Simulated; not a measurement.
The system is NbC (Niobocarbide).

```xyz
2
Lattice="0.0000 2.2346 2.2346 2.2346 0.0000 2.2346 2.2346 2.2346 0.0000" Properties=species:S:1:pos:R:3 pbc="T T T"
Nb    0.0000    0.0000    0.0000
C     2.2346    2.2346    2.2346
```

- Program: an electronic-structure code
- Task: relaxation of cell and atoms
- Functional: PBEsol
- Dispersion: D4
- Potentials or basis: all-electron LAPW, scalar-relativistic
- Basis error allowed: 0.001 eV/atom
- k mesh: 10 × 10 × 10
- Occupations: fermi-dirac, width 0.05 eV
- Spin: no spin polarisation

At the start: volume 11.16 Å³/atom.

Question: How do energy, volume and symmetry change on relaxing?

Answer: Over 5 steps the energy falls by 5.6 meV/atom and the volume is 10.91 Å³/atom (-2.2 %); space group Fm-3m (No. 225, to 0.05 Å).

The path:
```tsv
step	energy change (eV)	largest force (eV/Å)	volume (Å³)
1	0.0000	0.0000	22.32
2	-0.0081	0.0000	21.56
3	-0.0113	0.0000	21.82
4	-0.0113	0.0000	21.81
5	-0.0113	0.0000	21.81
```

Final structure:
```xyz
2
Lattice="0.0000 2.2177 2.2177 2.2177 0.0000 2.2177 2.2177 2.2177 0.0000" Properties=species:S:1:pos:R:3 pbc="T T T"
Nb    0.0000    0.0000    0.0000
C     2.2177    2.2177    2.2177
```

The PBEsol+D4 cell relaxation behind this (2 atoms in its input) took 21 s (wall time) on one thread of Intel Xeon Platinum 8375C (Ice Lake), with a peak memory of 0.34 GiB. Command: `dft run input.yaml --threads 1 --pin off --max-ram 3072MiB --backend cpu --events-out ev --progress --plain --runs-dir out`. The host was shared, so the time is rough. The program was a development build.
